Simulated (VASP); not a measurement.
# TaP (I4_1md) in VASP: notebook

Runs on TaP. Level: PBE. Tasks: single point.

All numbers are computed with VASP 6.6.1; they aren't measurements. Logs are shortened: lines on timing, memory, paths and dates and some standing lists are left out, and cuts for length are marked.

### Step 1. The crystal as given

The structure is tetragonal, space group I4_1md (No. 109). The conventional cell has a = 3.325 Å, b = 3.325 Å, c = 11.401 Å, α = 90.00°, β = 90.00°, γ = 90.00°. Ta (site symmetry 2mm) is surrounded by 6 P at 2.53 to 2.54 Å. P (site symmetry 2mm) has 6 Ta at 2.53 to 2.54 Å as nearest neighbours.

The cell is a database's computed one.

### Step 2. Single point, PBE

File INCAR:

```
PREC     = Accurate       # precision mode
ENCUT    = 520            # plane-wave cutoff, eV
EDIFF    = 1E-7           # SCF threshold, eV
ISMEAR   = 0              # smearing method
SIGMA    = 0.023          # smearing width, eV
LREAL    = False          # projectors in reciprocal space
LASPH    = True           # aspherical terms in the spheres
NELM     = 60             # most SCF steps
ALGO     = Normal         # electronic algorithm
ISIF     = 2              # what is computed and relaxed
LWAVE    = False          # write WAVECAR
LCHARG   = False          # write CHGCAR
GGA      = PE             # functional
NBANDS   = 24             # bands
```

File KPOINTS:

```
Automatic mesh
0
Gamma
  11 11 11
```

File POSCAR:

```
TaP
1.0
   -1.6624996000      1.6624996000      5.7006965200
    1.6624996000     -1.6624996000      5.7006965200
    1.6624996000      1.6624996000     -5.7006965200
Ta P
2 2
Direct
    0.7495844200      0.7495844200      0.0000000000
    0.4995844200      0.9995844200      0.5000000000
    0.1664175700      0.1664175700      0.0000000000
    0.9164175700      0.4164175700      0.5000000000
```

Potentials or basis: VASP PAW PBE potentials, release 64 (Ta_pv, P).

The run is started by

```bash
> cat potpaw_PBE.64/Ta_pv/POTCAR potpaw_PBE.64/P/POTCAR > POTCAR
> mpirun -np 1 vasp_std > vasp.out
```

OUTCAR:

```text
PREC = Accurate
   ENCUT = 520
   EDIFF = 1E-7
   ISMEAR = 0
   LREAL = False
   LASPH = True
   NELM = 60
   ISIF = 2
   GGA = PE

 ion  position               nearest neighbor table
   1  0.750  0.750  0.000-   4 2.53   4 2.53   3 2.54   3 2.54   3 2.54   3 2.54   2 3.30   2 3.30
                             2 3.30   2 3.30
   2  0.500  1.000  0.500-   3 2.53   3 2.53   4 2.54   4 2.54   4 2.54   4 2.54   1 3.30   1 3.30
                             1 3.30   1 3.30
   3  0.166  0.166  0.000-   2 2.53   2 2.53   1 2.54   1 2.54   1 2.54   1 2.54
   4  0.916  0.416  0.500-   1 2.53   1 2.53   2 2.54   2 2.54   2 2.54   2 2.54

  LATTYP: Found a body centered tetragonal cell.
 ALAT       =     3.3249992000
 C/A-ratio  =     3.4289912130

  Lattice vectors:

 A1 = (  -1.6624996000,   1.6624996000,   5.7006965200)
 A2 = (   1.6624996000,  -1.6624996000,   5.7006965200)
 A3 = (   1.6624996000,   1.6624996000,  -5.7006965200)

Analysis of symmetry for initial positions (statically):
=====================================================================
 Subroutine PRICEL returns:
 Original cell was already a primitive cell.

 Routine SETGRP: Setting up the symmetry group for a
 body centered tetragonal supercell.

 Subroutine GETGRP returns: Found  8 space group operations
 (whereof  4 operations were pure point group operations)
 out of a pool of 16 trial point group operations.

The static configuration has the point symmetry C_2v.
 The point group associated with its full space group is C_4v.

Analysis of symmetry for dynamics (positions and initial velocities):
=====================================================================
 Subroutine PRICEL returns:
 Original cell was already a primitive cell.

 Routine SETGRP: Setting up the symmetry group for a
 body centered tetragonal supercell.

 Subroutine GETGRP returns: Found  8 space group operations
 (whereof  4 operations were pure point group operations)
 out of a pool of 16 trial point group operations.

The dynamic configuration has the point symmetry C_2v.
 The point group associated with its full space group is C_4v.

 Subroutine INISYM returns: Found  8 space group operations
 (whereof  4 operations are pure point group operations),
 and found     1 'primitive' translations

----------------------------------------------------------------------------------------

                                     Primitive cell

  volume of cell :      63.0247

  direct lattice vectors                    reciprocal lattice vectors
    -1.662499600  1.662499600  5.700696520     0.000000000  0.300751952  0.087708581
     1.662499600 -1.662499600  5.700696520     0.300751952  0.000000000  0.087708581
     1.662499600  1.662499600 -5.700696520     0.300751952  0.300751952  0.000000000

  length of vectors
     6.166502303  6.166502303  6.166502303     0.313280277  0.313280277  0.425327490

  position of ions in fractional coordinates (direct lattice)
     0.749584420  0.749584420  0.000000000
     0.499584420  0.999584420  0.500000000
     0.166417570  0.166417570  0.000000000
     0.916417570  0.416417570  0.500000000

  ion indices of the primitive-cell ions
   primitive index   ion index
                 1           1
                 2           2
                 3           3
                 4           4

----------------------------------------------------------------------------------------

 KPOINTS: Automatic mesh

Automatic generation of k-mesh.
 Grid dimensions read from file:
 generate k-points for:   11   11   11

 Generating k-lattice:

  Cartesian coordinates                     Fractional coordinates (reciprocal lattice)
     0.000000000  0.027341087  0.007973507     0.090909091 -0.000000000  0.000000000
     0.027341087  0.000000000  0.007973507    -0.000000000  0.090909091  0.000000000
     0.027341087  0.027341087  0.000000000     0.000000000  0.000000000  0.090909091

  Length of vectors
     0.028480025  0.028480025  0.038666135

  Shift w.r.t. Gamma in fractional coordinates (k-lattice)
     0.000000000  0.000000000  0.000000000

 Subroutine IBZKPT returns following result:
 ===========================================

 Found    126 irreducible k-points:

 Following reciprocal coordinates:
            Coordinates               Weight
  0.000000  0.000000  0.000000      1.000000
  0.090909  0.000000 -0.000000      8.000000
  0.181818  0.000000  0.000000      8.000000
  0.272727  0.000000 -0.000000      8.000000
  0.363636  0.000000  0.000000      8.000000
  0.454545  0.000000  0.000000      8.000000
[... 16 lines left out ...]
 -0.272727  0.181818 -0.000000     16.000000
 -0.181818  0.181818  0.000000      4.000000
 [... further k-points ...]
   k-points           NKPTS =    126   k-points in BZ     NKDIM =    126   number of bands    NBANDS=     24
   number of dos      NEDOS =    301   number of ions     NIONS =      4
   total plane-waves  NPLWV = 110592
   dimension x,y,z NGX =    48 NGY =   48 NGZ =   48
   dimension x,y,z NGXF=    96 NGYF=   96 NGZF=   96
   ions per type =               2   2
   NGX,Y,Z   is equivalent  to a cutoff of  12.94, 12.94, 12.94 a.u.
   NGXF,Y,Z  is equivalent  to a cutoff of  25.88, 25.88, 25.88 a.u.
 SYSTEM =  unknown system
   PREC   = accura    normal or accurate (medium, high low for compatibility)
   ISTART =      0    job   : 0-new  1-cont  2-samecut
   ICHARG =      2    charge: 1-file 2-atom 10-const
   ISPIN  =      1    spin polarized calculation?
   LNONCOLLINEAR =      F non collinear calculations
   LSORBIT =      F    spin-orbit coupling
   LASPH  =      T    aspherical Exc in radial PAW
   ENCUT  =  520.0 eV  38.22 Ry    6.18 a.u.  11.47 11.47 11.47*2*pi/ulx,y,z
   NELM   =     60;   NELMIN=  2; NELMDL= -5     # of ELM steps
   EDIFF  = 0.1E-06   stopping-criterion for ELM
   LREAL  =      F    real-space projection
   EDIFFG = 0.1E-05   stopping-criterion for IOM
   NSW    =      0    number of steps for IOM
   IBRION =     -1    ionic relax: 0-MD 1-quasi-New 2-CG
   NFREE  =      0    steps in history (QN), initial steepest desc. (CG)
   ISIF   =      2    stress and relaxation
   ISYM   =      2    0-nonsym 1-usesym 2-fastsym
   POTIM  = 0.5000    time-step for ionic-motion
   TEBEG  =    0.0;   TEEND  =   0.0 temperature during run
   PSTRESS=    0.0 pullay stress
   NELECT =      32.0000    total number of electrons
   NUPDOWN=      -1.0000    fix difference up-down
   EMIN   =  10.00;   EMAX   =-10.00  energy-range for DOS
   EFERMI =   0.00;   METHOD = LEGACY
   ISMEAR =     0;   SIGMA  =   0.02  broadening in eV -4-tet -1-fermi 0-gaus
   EFERMI_NEDOS =   21; number of points for ismear=-14 and -15
   IALGO  =     38    algorithm
   IMIX   =      4    mixing-type and parameters
     AMIX     =   0.40;   BMIX     =  1.00
     AMIX_MAG =   1.60;   BMIX_MAG =  1.00
  volume/ion in A,a.u.               =      15.76       106.33
  Fermi-wavevector in a.u.,A,eV,Ry     =   1.306034  2.468046 23.207795  1.705725
  Thomas-Fermi vector in A             =   2.436863
   LORBIT       =      0    0 simple, 1 ext, 2 COOP (PROOUT), +10 PAW based schemes
   GGA     = PE    functional components
   LHFCALC =     F    Hartree Fock is set to
   AEXX    =    0.0000 exact exchange contribution
   IVDW    =     0    specifies the selected vdW correction
   LEPSILON=     F    determine dielectric tensor
   LRPA    =     F    only Hartree local field effects (RPA)
 non-spin polarized calculation
 Gauss-broadening in eV      SIGMA  =   0.02
  energy-cutoff  :      520.00
  volume of cell :       63.02
 maximum number of plane-waves:      1716
 NGX is ok and might be reduce to    48
   NGX = 23   NGY = 23   NGZ = 23

 number of electron      31.9999999 magnetization

 Free energy of the ion-electron system (eV)
  ---------------------------------------------------
  ext. energy  EPLUGINS =         0.00000000
  ---------------------------------------------------
  free energy    TOTEN  =       -38.18026333 eV

  energy without entropy =      -38.18007780  energy(sigma->0) =      -38.18017056

 E-fermi :   7.8762     XC(G=0): -12.1541

 val. band max:        7.8737878299   @ k =  -0.0909  -0.4545   0.0909
 cond. band min:       7.8822926778   @ k =  -0.1818   0.3636   0.1818
 fundamental gap:      0.0085048480
 Fermi energy:         7.8762270531

 k-point     1 :       0.0000    0.0000    0.0000
  band No.  band energies     occupation
      1     -26.8781      2.00000
      2     -26.7339      2.00000
      3     -26.7339      2.00000
      4     -26.5896      2.00000
      5     -26.5896      2.00000
      6     -26.5507      2.00000
[... 16 lines left out ...]
     23      12.2430      0.00000
     24      12.2430      0.00000

 k-point     2 :       0.0909    0.0000   -0.0000
  band No.  band energies     occupation
      1     -26.8721      2.00000
      2     -26.7522      2.00000
      3     -26.7324      2.00000
      4     -26.6082      2.00000
      5     -26.5877      2.00000
      6     -26.5515      2.00000
[... 16 lines left out ...]
     23      12.0321      0.00000
     24      12.7127      0.00000

 k-point     3 :       0.1818    0.0000    0.0000
  band No.  band energies     occupation
      1     -26.8601      2.00000
      2     -26.7961      2.00000
      3     -26.7285      2.00000
      4     -26.6544      2.00000
      5     -26.5826      2.00000
      6     -26.5576      2.00000
[... 16 lines left out ...]
     23      12.4481      0.00000
     24      13.6796      0.00000
[... 514 lines left out ...]
 k-point    23 :      -0.2727    0.1818   -0.0000
  band No.  band energies     occupation
      1     -26.8762      2.00000
      2     -26.8173      2.00000
      3     -26.7753      2.00000
      4     -26.7042      2.00000
      5     -26.6391      2.00000
      6     -26.5591      2.00000
[... 16 lines left out ...]
     23      13.0241      0.00000
     24      14.2192      0.00000

 k-point    24 :      -0.1818    0.1818    0.0000
  band No.  band energies     occupation
      1     -26.8523      2.00000
      2     -26.8012      2.00000
      3     -26.7780      2.00000
      4     -26.6540      2.00000
      5     -26.6408      2.00000
      6     -26.5519      2.00000
[... 16 lines left out ...]
     23      12.4258      0.00000
     24      13.6841      0.00000

 [... further k-points ...]
[... 5 lines left out ...]
  --------------------------------------------------------------------------------------
  -------------------------------------------------------------------------------------
  Total        0.8099812      0.8099812      0.5223329      0.0000000      0.0000000      0.0000000
  in kB       20.5908602     20.5908602     13.2784358      0.0000000      0.0000000      0.0000000
  external PRESSURE =      18.1533854 kB  Pullay stress =       0.0000000 kB

 VOLUME and BASIS-vectors are now :
 -----------------------------------------------------------------------------
  energy-cutoff  :      520.00
  volume of cell :       63.02
      direct lattice vectors                 reciprocal lattice vectors
    -1.662499600  1.662499600  5.700696520     0.000000000  0.300751952  0.087708581
     1.662499600 -1.662499600  5.700696520     0.300751952  0.000000000  0.087708581
     1.662499600  1.662499600 -5.700696520     0.300751952  0.300751952  0.000000000

 POSITION                                       TOTAL-FORCE (eV/Angst)
 -----------------------------------------------------------------------------------
      0.00000      0.00000      8.54631        -0.000000      0.000000     -0.013021
      1.66250      0.00000      5.69596         0.000000     -0.000000     -0.013021
      0.00000      0.00000      1.89739        -0.000000     -0.000000      0.013021
      0.00000      1.66250      4.74774         0.000000      0.000000      0.013021
 -----------------------------------------------------------------------------------
    total drift:                               -0.000000     -0.000000     -0.000093

  FREE ENERGIE OF THE ION-ELECTRON SYSTEM (eV)
  ---------------------------------------------------
  free  energy   TOTEN  =       -38.1802633282 eV

  energy  without entropy=      -38.1800778005  energy(sigma->0) =      -38.18017056
```

Run time: 5.9 min. Hardware: 1 thread of Intel Xeon Platinum 8259CL at 2.50GHz (Skylake/Cascade Lake), shared host; peak memory 0.41 GiB.

Results:

```
Free energy            : -38.1803 eV
Pressure               : 1.8 GPa
Largest force          : 0.013 eV/Å
Band gap on the k mesh : none (metal or under the smearing width)
```

Forces on the atoms (eV/Å):
```
Ta   0.000  0.000 -0.013
Ta   0.000  0.000 -0.013
P    0.000  0.000  0.013
P    0.000  0.000  0.013
```

Stress tensor (GPa, compression positive):
```
2.06 0.00 0.00
0.00 2.06 0.00
0.00 0.00 1.33
```

Spin-orbit coupling is left out, which matters for the levels of Ta.

[end of part 1 of 2]
